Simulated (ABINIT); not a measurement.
# TiPd (Pm-3m) in ABINIT: convergence with cutoff

Aim: find how far cutoff must go before the results for TiPd settle, at PBE. This setting moves, with any that are tied to it; all else stays.

Everything below comes from runs of ABINIT 10.8.3 (patched build). Logs are shortened: lines on timing, memory, paths and dates and some standing lists are left out, and cuts for length are marked. The log counts tension as positive stress, the text compression.

## (1) Starting point

The structure is cubic, space group Pm-3m (No. 221). The conventional cell has a = 3.180 Å, b = 3.180 Å, c = 3.180 Å, α = 90.00°, β = 90.00°, γ = 90.00°. Pd (site symmetry m-3m) is surrounded by 8 Ti at 2.75 Å. Around Ti (site symmetry m-3m) lie 8 Pd at 2.75 Å.

## (2) With cutoff 9 Ha

File run.abi:

```
pp_dirpath "./"
pseudos "Pd.GGA_PBE-JTH.xml, Ti.GGA_PBE-JTH.xml"

acell 3*1.0
rprim
     6.0093290763     0.0000000000     0.0000000000
     0.0000000000     6.0093290763     0.0000000000
     0.0000000000     0.0000000000     6.0093290763
ntypat 2
znucl 46 22
natom 2
typat 1 2
xcart
     0.0000000000     0.0000000000     0.0000000000
     1.5900000000     1.5900000000     1.5900000000 Angstrom

ecut 9.0
pawecutdg 57.2
pawxcdev 0

kptopt 1
ngkpt 8 8 8
nshiftk 1
shiftk 0.0 0.0 0.0

ixc 11

nband 19
occopt 6
tsmear 0.00183747

nstep 100
tolvrs 1.0e-9

iomode 3
prtwf 0
prtden 0
prteig 0
prtebands 0
enunit 2
```

Potentials or basis: JTH PAW PBE v2.0.

Launch:

```
abinit run.abi > log 2>&1
```

run.abo:

```text
.Version 10.8.3 of ABINIT
 Symmetries : space group Pm -3 m (#221); Bravais cP (primitive cubic)
================================================================================
 Values of the parameters that define the memory need of the present run
     intxc =       0    ionmov =       0      iscf =      17    lmnmax =      18
     lnmax =       6     mgfft =      18  mpssoang =       3    mqgrid =    3001
     natom =       2  nloc_mem =       2    nspden =       1   nspinor =       1
    nsppol =       1      nsym =      48    n1xccc =       1    ntypat =       2
    occopt =       6   xclevel =       2
       mpw =         292          nfft =        5832          nkpt =          35
 PAW method is used; the additional fine FFT grid is defined by:
   mgfftf=        45    nfftf =     91125
================================================================================
================================================================================

--------------------------------------------------------------------------------
------------- Echo of variables that govern the present computation ------------
--------------------------------------------------------------------------------
 -outvars: echo values of preprocessed input variables --------
            acell      1.0000000000E+00  1.0000000000E+00  1.0000000000E+00 Bohr
              amu      1.06420000E+02  4.78800000E+01
             ecut      9.00000000E+00 Hartree
           enunit           2
              ixc          11
         kptrlatt        8    0    0      0    8    0      0    0    8
          kptrlen      4.80746326E+01
            natom           2
            nband          19
            ngfft          18      18      18
          ngfftdg          45      45      45
             nkpt          35
            nstep         100
             nsym          48
           ntypat           2
           occopt           6
        pawecutdg      5.72000000E+01 Hartree
         pawxcdev           0
           prtden           0
        prtebands           0
           prteig           0
            prtwf           0
            rprim      6.0093290763E+00  0.0000000000E+00  0.0000000000E+00
                       0.0000000000E+00  6.0093290763E+00  0.0000000000E+00
                       0.0000000000E+00  0.0000000000E+00  6.0093290763E+00
          spgroup         221
           tolvrs      1.00000000E-09
           tsmear      1.83747000E-03 Hartree
            typat      1  2
           useylm           1
           xangst      0.0000000000E+00  0.0000000000E+00  0.0000000000E+00
                       1.5899999989E+00  1.5899999989E+00  1.5899999989E+00
            xcart      0.0000000000E+00  0.0000000000E+00  0.0000000000E+00
                       3.0046645382E+00  3.0046645382E+00  3.0046645382E+00
             xred      0.0000000000E+00  0.0000000000E+00  0.0000000000E+00
                       5.0000000000E-01  5.0000000000E-01  5.0000000000E-01
            znucl       46.00000   22.00000

================================================================================

[... 149 lines left out ...]
    2      1.58999999891869     1.58999999891869     1.58999999891869

 cartesian forces (hartree/bohr) at end:
    1     -0.00000000000000    -0.00000000000000    -0.00000000000000
    2     -0.00000000000000    -0.00000000000000    -0.00000000000000
 frms,max,avg= 0.0000000E+00 0.0000000E+00   0.000E+00  0.000E+00  0.000E+00 h/b

 cartesian forces (eV/Angstrom) at end:
    1     -0.00000000000000    -0.00000000000000    -0.00000000000000
    2     -0.00000000000000    -0.00000000000000    -0.00000000000000
 frms,max,avg= 0.0000000E+00 0.0000000E+00   0.000E+00  0.000E+00  0.000E+00 e/A
 length scales=  1.000000000000  1.000000000000  1.000000000000 bohr
              =  0.529177210544  0.529177210544  0.529177210544 angstroms
 Fermi (or HOMO) energy (hartree) =   0.37333   Average Vxc (hartree)=  -0.43044
 Eigenvalues (hartree) for nkpt=  35  k points:
 kpt#   1, nband= 19, wtk=  0.00195, kpt=  0.0000  0.0000  0.0000 (reduced coord)
  -2.77224   -1.74574   -1.50904   -1.50904   -1.50904   -0.86815   -0.86815   -0.86815
   0.10691    0.18529    0.18529    0.25973    0.25973    0.25973    0.39286    0.39286
   0.45721    0.45721    0.45721
      occupation numbers for kpt#   1
   2.00000    2.00000    2.00000    2.00000    2.00000    2.00000    2.00000    2.00000
   2.00000    2.00000    2.00000    2.00000    2.00000    2.00000    0.00000    0.00000
   0.00000    0.00000    0.00000
 prteigrs : prtvol=0 or 1, do not print more k-points.

 Fermi (or HOMO) energy (eV) =  10.15894   Average Vxc (eV)= -11.71289
 Eigenvalues (   eV  ) for nkpt=  35  k points:
 kpt#   1, nband= 19, wtk=  0.00195, kpt=  0.0000  0.0000  0.0000 (reduced coord)
 -75.43651  -47.50411  -41.06308  -41.06308  -41.06308  -23.62359  -23.62359  -23.62359
   2.90930    5.04195    5.04195    7.06765    7.06765    7.06765   10.69036   10.69036
  12.44120   12.44120   12.44120
 prteigrs : prtvol=0 or 1, do not print more k-points.

--- !EnergyTerms
iteration_state     : {dtset: 1, }
comment             : Components of total free energy in Hartree
kinetic             :  2.00352350371441E+01
hartree             :  2.79246235549249E+01
xc                  : -7.41958081299440E+00
Ewald energy        : -1.39307694602065E+02
psp_core            :  9.81965225651432E+00
local_psp           : -8.90152857364144E+01
PAW spherical_terms : -9.49574716222269E+00
internal            : -1.87458797465113E+02
'-kT*entropy'       : -3.53857325834740E-05
total_energy        : -1.87458832850846E+02
total_energy_eV     : -5.10101470592516E+03
...

--- !EnergyTermsDC
iteration_state     : {dtset: 1, }
comment             : '"Double-counting" decomposition of free energy'
band_energy         : -1.97896649778925E+01
Ewald energy        : -1.39307694602065E+02
psp_core            :  9.81965225651432E+00
xc_dc               : -2.69252968601934E+01
PAW spherical_terms : -1.12558006818746E+01
internal            : -1.87458804865512E+02
'-kT*entropy'       : -3.53857325834740E-05
total_energy_dc     : -1.87458840251244E+02
total_energy_dc_eV  : -5.10101490730025E+03
...

--- !EnergyTermsWithPAWCore
iteration_state     : {dtset: 1, }
comment             : 'Components of total free energy, including PAW core contributions'
Total energy        : -5.89982643130811E+03
Total energy DC     : -5.89982643870851E+03
Total energy (eV)   : -1.60542455806573E+05
Total energy DC (eV): -1.60542456007948E+05
...

 Cartesian components of stress tensor (hartree/bohr^3)
  sigma(1 1)=  1.04327242E-03  sigma(3 2)=  0.00000000E+00
  sigma(2 2)=  1.04327242E-03  sigma(3 1)=  0.00000000E+00
  sigma(3 3)=  1.04327242E-03  sigma(2 1)=  0.00000000E+00

-Cartesian components of stress tensor (GPa)         [Pressure= -3.0694E+01 GPa]
- sigma(1 1)=  3.06941342E+01  sigma(3 2)=  0.00000000E+00
- sigma(2 2)=  3.06941342E+01  sigma(3 1)=  0.00000000E+00
- sigma(3 3)=  3.06941342E+01  sigma(2 1)=  0.00000000E+00

== END DATASET(S) ==============================================================
================================================================================

 -outvars: echo values of variables after computation  --------
            acell      1.0000000000E+00  1.0000000000E+00  1.0000000000E+00 Bohr
           etotal     -1.8745884025E+02
            fcart     -0.0000000000E+00 -0.0000000000E+00 -0.0000000000E+00
                      -0.0000000000E+00 -0.0000000000E+00 -0.0000000000E+00
            rprim      6.0093290763E+00  0.0000000000E+00  0.0000000000E+00
                       0.0000000000E+00  6.0093290763E+00  0.0000000000E+00
                       0.0000000000E+00  0.0000000000E+00  6.0093290763E+00
           strten      1.0432724158E-03  1.0432724158E-03  1.0432724158E-03
                       0.0000000000E+00  0.0000000000E+00  0.0000000000E+00
           xangst      0.0000000000E+00  0.0000000000E+00  0.0000000000E+00
                       1.5899999989E+00  1.5899999989E+00  1.5899999989E+00
             xred      0.0000000000E+00  0.0000000000E+00  0.0000000000E+00
                       5.0000000000E-01  5.0000000000E-01  5.0000000000E-01
 Calculation completed.
```

It took 14 s on 1 thread of Arm Neoverse V2, shared host; peak memory 0.12 GiB.

What came out:

* Free energy: -5101.0149 eV
* Band gap on the k mesh: none (metal or under the smearing width)
* Valence electrons inside the program's atomic spheres: Pd 17.02; Ti 10.06

## (3) With cutoff 11 Ha

Edit run.abi of step 2 so:

```diff
@@ -16,3 +16,3 @@
 
-ecut 9.0
+ecut 11.0
 pawecutdg 57.2
```

Potentials or basis: JTH PAW PBE v2.0.

Launch:

```
abinit run.abi > log 2>&1
```

It took 17 s on 1 thread of Arm Neoverse V2, shared host; peak memory 0.12 GiB.

Results (log left out):

```yaml
Free_energy: -5101.9541 eV
Band_gap_on_the_k_mesh: none (metal or under the smearing width)
Valence_electrons_inside_the_program's_atomic_spheres: Pd 16.99; Ti 10.07
```

## (4) With cutoff 13 Ha

Edit run.abi of step 3 so:

```diff
@@ -16,3 +16,3 @@
 
-ecut 11.0
+ecut 13.0
 pawecutdg 57.2
```

Launch:

```
abinit run.abi > log 2>&1
```

Run time: 18 s. Hardware: 1 thread of Arm Neoverse V2, shared host; peak memory 0.13 GiB.

Results (log left out):

* Free energy: -5102.1062 eV
* Band gap on the k mesh: none (metal or under the smearing width)
* Valence electrons inside the program's atomic spheres: Pd 16.98; Ti 10.07

## (5) With cutoff 15.5 Ha

Edit run.abi of step 4 so:

```diff
@@ -16,3 +16,3 @@
 
-ecut 13.0
+ecut 15.5
 pawecutdg 57.2
```

Launch:

```
abinit run.abi > log 2>&1
```

Run time: 28 s. Hardware: 1 thread of Arm Neoverse V2, shared host; peak memory 0.13 GiB.

It converged, with:

```yaml
Free_energy: -5102.1574 eV
Band_gap_on_the_k_mesh: none (metal or under the smearing width)
Valence_electrons_inside_the_program's_atomic_spheres: Pd 16.99; Ti 10.07
```

## (6) With cutoff 18.5 Ha

Edit run.abi of step 5 so:

```diff
@@ -16,3 +16,3 @@
 
-ecut 15.5
+ecut 18.5
 pawecutdg 57.2
```

Potentials or basis: JTH PAW PBE v2.0.

Launch:

```
abinit run.abi > log 2>&1
```

Wall time 34 s (1 thread of Arm Neoverse V2, shared host); peak memory 0.13 GiB.

Results (log left out):

```
Free energy                                           : -5102.2100 eV
Pressure                                              : -0.8 GPa
Band gap on the k mesh                                : none (metal or under the smearing width)
Valence electrons inside the program's atomic spheres : Pd 16.99; Ti 10.06
```

## (7) With cutoff 22 Ha

Edit run.abi of step 6 so:

```diff
@@ -16,3 +16,3 @@
 
-ecut 18.5
+ecut 22.0
 pawecutdg 57.2
```

Launch:

```
abinit run.abi > log 2>&1
```

Run time: 47 s. Hardware: 1 thread of Arm Neoverse V2, shared host; peak memory 0.14 GiB.

Results (log left out):

```yaml
Free_energy: -5102.2220 eV
Pressure: -0.2 GPa
Band_gap_on_the_k_mesh: none (metal or under the smearing width)
Valence_electrons_inside_the_program's_atomic_spheres: Pd 16.99; Ti 10.06
```

## (8) With cutoff 25.5 Ha

Edit run.abi of step 7 so:

```diff
@@ -16,3 +16,3 @@
 
-ecut 22.0
+ecut 25.5
 pawecutdg 57.2
```

Launch:

```
abinit run.abi > log 2>&1
```

Wall time 59 s (1 thread of Arm Neoverse V2, shared host); peak memory 0.15 GiB.

It converged, with:

* Free energy: -5102.2250 eV
* Pressure: -0.3 GPa
* Band gap on the k mesh: none (metal or under the smearing width)
* Valence electrons inside the program's atomic spheres: Pd 16.99; Ti 10.06

## (9) With cutoff 29.5 Ha

Edit run.abi of step 8 so:

```diff
@@ -16,3 +16,3 @@
 
-ecut 25.5
+ecut 29.5
 pawecutdg 57.2
```

Potentials or basis: JTH PAW PBE v2.0.

Launch:

```
abinit run.abi > log 2>&1
```

It took 73 s on 1 thread of Arm Neoverse V2, shared host; peak memory 0.15 GiB.

It converged, with:

```yaml
Free_energy: -5102.2316 eV
Pressure: -0.3 GPa
Band_gap_on_the_k_mesh: none (metal or under the smearing width)
Valence_electrons_inside_the_program's_atomic_spheres: Pd 16.99; Ti 10.06
```

## (10) With cutoff 35 Ha

Edit run.abi of step 9 so:

```diff
@@ -16,3 +16,3 @@
 
-ecut 29.5
+ecut 35.0
 pawecutdg 57.2
```

Launch:

```
abinit run.abi > log 2>&1
```

Run time: 1.9 min. Hardware: 1 thread of Arm Neoverse V2, shared host; peak memory 0.17 GiB.

It converged, with:

| Item | Value |
| --- | --- |
| Free energy | -5102.2348 eV |
| Pressure | -0.2 GPa |
| Band gap on the k mesh | none (metal or under the smearing width) |
| Valence electrons inside the program's atomic spheres | Pd 16.99; Ti 10.06 |

## (11) Result

```tsv
cutoff	energy less the tightest run (meV/atom)	SCF cycles	CPU time (s)	peak memory (GiB)
9 Ha	609.95	24	14	0.12
11 Ha	140.34	28	17	0.12
13 Ha	64.29	25	18	0.13
15.5 Ha	38.73	28	28	0.13
18.5 Ha	12.43	30	34	0.13
22 Ha	6.42	32	47	0.14
25.5 Ha	4.93	30	59	0.15
29.5 Ha	1.58	33	73	0.15
35 Ha	0.00	37	120	0.17
```

Not settled before the last step: the energy (to 1 meV/atom). The tightest run that finished is the yardstick and may itself not be fully converged.
